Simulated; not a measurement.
# Cu (Fm-3m): settings compared

The runs below take Cu through band structure, elastic constants, phonons, with LDA, PBE.

Everything below comes from runs of the program. Logs are shortened: lines on timing, memory, paths and dates and some standing lists are left out, and cuts for length are marked.

## Step 1: The crystal as given

The structure is cubic, space group Fm-3m (No. 225). The conventional cell has a = 3.615 Å, b = 3.615 Å, c = 3.615 Å, α = 90.00°, β = 90.00°, γ = 90.00°. Cu (site symmetry m-3m) has 12 Cu at 2.56 Å as nearest neighbours.

## Step 2: Band structure, LDA

Contents of input.yaml:

```yaml
crystal:
  lattice:
    - [0.0, 1.8075, 1.8075]
    - [1.8075, 0.0, 1.8075]
    - [1.8075, 1.8075, 0.0]
  atoms:
    - { symbol: Cu, position: [0.0, 0.0, 0.0] }
kpoints:
  mp_grid: { grid: [13, 13, 13] }
  band_path:
    path:
      - [0.0, 0.0, 0.0]
      - [0.5, 0.0, 0.5]
      - [0.5, 0.25, 0.75]
      - [0.375, 0.375, 0.75]
      - [0.0, 0.0, 0.0]
      - [0.5, 0.5, 0.5]
      - [0.625, 0.25, 0.625]
      - [0.5, 0.25, 0.75]
    npoints: 12
scf:
  occupations: { method: fermi_dirac, width: 0.05 }
hamiltonian:
  xc: lda
  pseudopotentials: { kind: all_electron, lapw: { basis_error: 0.001 } }
output:
  forces: true
  stress: true
  eigenvalues: true
```

Potentials or basis: all-electron LAPW, scalar-relativistic.

The run is started by

```sh
> dft run input.yaml --threads 1 --pin off --max-ram 3072MiB --backend cpu --events-out ev --progress --plain --runs-dir out
```

The program printed:

```text
Warning: RAYON_NUM_THREADS=1 ignored (pool sized by the plan → 1); use --threads N
LAPW: plane waves up to 8.796 Å⁻¹, error target 1.0e-3 eV per atom; small_component_spin mean_spin; Cu in spheres of 1.278 Å, 19 of its electrons in bands, Dirac shells [] (how accurate: hamiltonian.pseudopotentials.lapw.basis_error, Limitations)
Engine: dft, x86_64-unknown-linux-gnu
Pseudopotentials: kind: all_electron
Pseudopotential: Cu, LAPW, valence charge 19, lapw/all_electron/scalar/gaussian/Cu, Koelling and Harmon's equation, gaussian nucleus
Functional definition: SPW92
  exchange = slater_x
  correlation = pw_c
Crystal: 1 atoms, lattice volume = 11.810 Å³
Basis set: ecut = 294.7818015811375 eV, 137 PW (Γ), exchange–correlation at level 2
Bands: 14, of which v1, the nominal top of the filled ones, is band 10 counted from 1 (9 counted from 0)
Symmetry: 48 space group operations
Space group: Fm-3m (ITA 225), of the structure as read, at distance tolerance 2.3e-5 Å
k-points: 84 of 2197
Non-local potential: Cu, projectors of the file, none
Initial density: superposition of atomic densities (chi_scale 0.1, normalization cell)
Initial wavefunctions: plane waves of lowest kinetic energy (no species holds an atomic orbital)
Functional: x = slater, c = lda
iter 1 solved again at ethr=5.90e-4 eV; its pass at ethr=1.00e-1 eV (dr2=1.12e-1 eV) is discarded
SCF iter   1: F=—  HF=-44965.868467 eV  |F-HF|=—  |Δ(HF+E_count)|=         —  Δρ=4.52e-2  dr2=1.12e-1  ethr=5.90e-4  ⟨swp⟩=2.6  Hψ=8376  notcnv=0
preconditioner: auto → none  [insulator: Δε(μ)=0.136 eV  Ē_g=15.831 eV  σ=0.050 eV  W_gap=0.50  n_scr=0 (ndim 8)  ℏωp=35.8 eV  f_vac=0.000  D(μ)=0.31/eV (n_scr^D=0)  ε∞_Penn≈6.1]
SCF iter   2: F=—  HF=-44966.802800 eV  |F-HF|=—  |Δ(HF+E_count)|=   9.34e-1  Δρ=2.90e-2  dr2=4.84e-2  ethr=5.90e-4  ⟨swp⟩=3.0  Hψ=4029  notcnv=0
iter 3 solved again at ethr=4.44e-6 eV; its pass at ethr=2.55e-4 eV (dr2=8.43e-4 eV) is discarded
SCF iter   3: F=—  HF=-44965.015354 eV  |F-HF|=—  |Δ(HF+E_count)|=    1.79e0  Δρ=3.59e-3  dr2=8.42e-4  ethr=4.44e-6  ⟨swp⟩=2.0  Hψ=5969  notcnv=0
SCF iter   4: F=—  HF=-44964.904220 eV  |F-HF|=—  |Δ(HF+E_count)|=   1.11e-1  Δρ=4.75e-3  dr2=1.19e-3  ethr=4.43e-6  ⟨swp⟩=3.0  Hψ=3936  notcnv=0
SCF iter   5: F=—  HF=-44964.896091 eV  |F-HF|=—  |Δ(HF+E_count)|=   8.13e-3  Δρ=8.65e-4  dr2=3.74e-5  ethr=4.43e-6  ⟨swp⟩=2.0  Hψ=3165  notcnv=0
SCF iter   6: F=—  HF=-44964.895850 eV  |F-HF|=—  |Δ(HF+E_count)|=   2.41e-4  Δρ=2.25e-5  dr2=3.10e-8  ethr=1.97e-7  ⟨swp⟩=2.0  Hψ=3164  notcnv=0
SCF iter   7: F=-44964.895850 eV  HF=-44964.895850 eV  |F-HF|=5.76e-8  |Δ(HF+E_count)|=   2.30e-8  Δρ=5.27e-6  dr2=1.77e-9  ethr=1.63e-10  ⟨swp⟩=2.9  Hψ=3397  notcnv=0
SCF 1 converged in 7 iterations: F = -44964.895850 eV  dr2 = 1.77e-9
NSCF: frozen V_eff on 85 k-points
SCF converged after 7 iterations
Free energy (F): -44964.895850 eV
Harris-Foulkes:  -44964.895850 eV  (|F-HF|=5.76e-8)
Internal energy: -44964.893207 eV  (E = F + TS)
E sigma→0 (E₀):  -44964.894528 eV
Entropy (-TS):   -0.002643 eV (-2.643 meV/atom)
Fermi energy:    16.342514 eV
--- Per-component energies (eV) ---
  E_band       = -367.043819
  E_kinetic    = 45716.230647
  E_xc         = -1769.663687
  E_electrostatic = -88911.460167  (all electrons and nuclei)
  E_smearing   = -0.002643  (= −TS)
  E_closure    = 0.000000  (closes the sum)
  E_atoms      = -44960.173863  (free atoms, spherical and without spin; not in F)
  Σ components = -44964.895850   (vs F -44964.895850, Δ=0.00e0)
  Basis errors (estimates in eV, not in F): energy 2.0e-4 per atom: plane waves 1.9e-4 (9.3e-5 summed), levels above the bands 8.2e-176, relativity 1.5e-9, radial functions 1.2e-5, core shells 1.6e-11; eigenvalues (radial functions only) 3.0e-6; not estimated: angular momenta, meshes, grids; target (lapw.basis_error) 1.0e-3; muffin-tin radii Cu 1.278 Å
--- Forces (eV/Å), atoms counted from 1 ---
  atom   1  Cu     0.00000000     0.00000000     0.00000000
  max |Σ_I F_I| component: 1.81e-31 eV/Å
--- Stress (GPa, compression-positive) ---
      -12.681235       0.000000       0.000000
        0.000000     -12.681235       0.000000
        0.000000       0.000000     -12.681235
  P = ⅓ Tr σ = -12.6812 GPa (-126.812 kbar)
--- Band table (eV; the first three rows and the last of 84) ---
  k-point 0: bands = ["-95.5723", "-53.3307", "-53.3307", "-53.3307", "6.7605", "13.1248", "13.1248", "13.1248", "13.9729", "13.9729", "38.8851", "41.2939", "41.2939", "41.2939"]
  k-point 1: bands = ["-95.5715", "-53.3371", "-53.3317", "-53.3317", "6.9760", "13.0794", "13.1654", "13.1654", "13.9574", "13.9574", "37.3420", "39.7086", "40.6763", "40.6763"]
  k-point 2: bands = ["-95.5692", "-53.3547", "-53.3343", "-53.3343", "7.6073", "12.9684", "13.2536", "13.2536", "13.9427", "13.9427", "33.4458", "39.3411", "39.7524", "39.7524"]
  k-point 83: bands = ["-95.5530", "-53.4091", "-53.4001", "-53.3722", "12.0238", "12.4829", "12.7253", "13.9451", "14.6588", "21.0232", "22.9827", "24.9777", "25.3550", "43.3176"]
```

bands.tsv:

```text
# k_distance	band_0	band_1	band_2	band_3	band_4	band_5	band_6	band_7	band_8	band_9	band_10	band_11	band_12	band_13
# fermi_ev = 16.342514
# lock_threshold_ev = 1e-6
# [0, 0, 0] at k_distance = 0.000000
[... 14 lines left out ...]
0.579362	-111.909962	-69.700054	-69.683868	-69.683868	-8.269781	-3.585916	-2.902028	-2.902028	-2.682939	-2.231522	19.496569	19.496569	20.039707	21.720293
0.724203	-111.907621	-69.712862	-69.688988	-69.688988	-7.581409	-3.759609	-2.793993	-2.735412	-2.735412	-2.164293	18.099186	18.099186	19.399470	20.276294
[... 77 lines left out ...]
8.198039	-111.895416	-69.749101	-69.745149	-69.716115	-4.329797	-3.806321	-3.650900	-2.409324	-1.653740	5.713964	6.200490	8.150838	8.601801	27.324521
8.249248	-111.895406	-69.747107	-69.747107	-69.716247	-4.327422	-3.729391	-3.729391	-2.413054	-1.651282	5.996792	5.996792	8.186995	8.452059	28.028726
```

It took 5.7 s on 1 thread of Intel Xeon Platinum 8488C (Sapphire Rapids), shared host; peak memory 0.32 GiB.

What came out:

```
Free energy             : -44964.8958 eV
Pressure                : -12.7 GPa
Band gap along the path : none (metal or under the smearing width)
```

Levels at the corners of the path, in eV from the Fermi level:
| point | band 7 | band 8 | band 9 | band 10 | band 11 | band 12 |
| --- | --- | --- | --- | --- | --- | --- |
| Γ | -3.22 | -3.22 | -2.37 | -2.37 | 22.54 | 24.95 |
| X | -1.81 | -1.65 | -1.65 | 1.27 | 6.91 | 12.79 |
| W | -3.73 | -2.41 | -1.65 | 6.00 | 6.00 | 8.19 |
| K | -2.95 | -2.23 | -1.85 | 4.13 | 5.53 | 7.60 |
| Γ | -3.22 | -3.22 | -2.37 | -2.37 | 22.54 | 24.95 |
| L | -3.25 | -1.79 | -1.79 | -1.19 | 3.53 | 21.05 |
| U | -2.95 | -2.23 | -1.85 | 4.13 | 5.53 | 7.60 |
| W | -3.73 | -2.41 | -1.65 | 6.00 | 6.00 | 8.19 |

## Step 3: Elastic constants, PBE

Contents of input.yaml:

```yaml
crystal:
  lattice:
    - [0.0, 1.8075, 1.8075]
    - [1.8075, 0.0, 1.8075]
    - [1.8075, 1.8075, 0.0]
  atoms:
    - { symbol: Cu, position: [0.0, 0.0, 0.0] }
kpoints:
  mp_grid: { grid: [10, 10, 10] }
scf:
  occupations: { method: fermi_dirac, width: 0.05 }
hamiltonian:
  xc: pbe
  pseudopotentials: { kind: all_electron, lapw: { basis_error: 0.001 } }
output:
  forces: true
  stress: true
elastic:
  mode: relaxed_ion
  stencil: two_point
```

Potentials or basis: all-electron LAPW, scalar-relativistic.

The run is started by

```sh
> dft run input.yaml --threads 1 --pin off --max-ram 3072MiB --backend cpu --events-out ev --progress --plain --runs-dir out
```

It took 27 s on 1 thread of Intel Xeon Platinum 8488C (Sapphire Rapids), shared host; peak memory 0.4 GiB.

The run converged. Its results:

- Free energy: -45034.2795 eV
- Pressure: 1.8 GPa
- Band gap on the k mesh: none (metal or under the smearing width)
- Elastic constants C11, C12, C44: 193, 126, 57 GPa
- Voigt bulk modulus: 148 GPa

Levels at points of the mesh, in eV from the Fermi level:
```
             k point  band 7  band 8  band 9  band 10  band 11  band 12  band 13  band 14
  (0.00, 0.00, 0.00)   -2.91   -2.91   -2.07    -2.07    22.70    25.31    25.31    25.31
 (0.00, 0.00, -0.50)   -2.94   -1.50   -1.50    -0.95     3.85    21.18    22.13    22.13
(0.00, -0.50, -0.50)   -1.52   -1.35   -1.35     1.55     7.20    13.14    13.14    17.66
```

Elastic tensor in Voigt notation (GPa, in the Cartesian axes of the cell as first typed):
```
193 126 126   0   0   0
126 193 126   0   0   0
126 126 193   0   0   0
  0   0   0  57   0   0
  0   0   0   0  57   0
  0   0   0   0   0  57
```

Caveat: the k mesh is thin for a metal, which can move the energy by tens of meV per atom; a metal's response needs a denser mesh; elastic constants of metals need much finer meshes, so these are rough.

(Continued in part 2 of 2.)
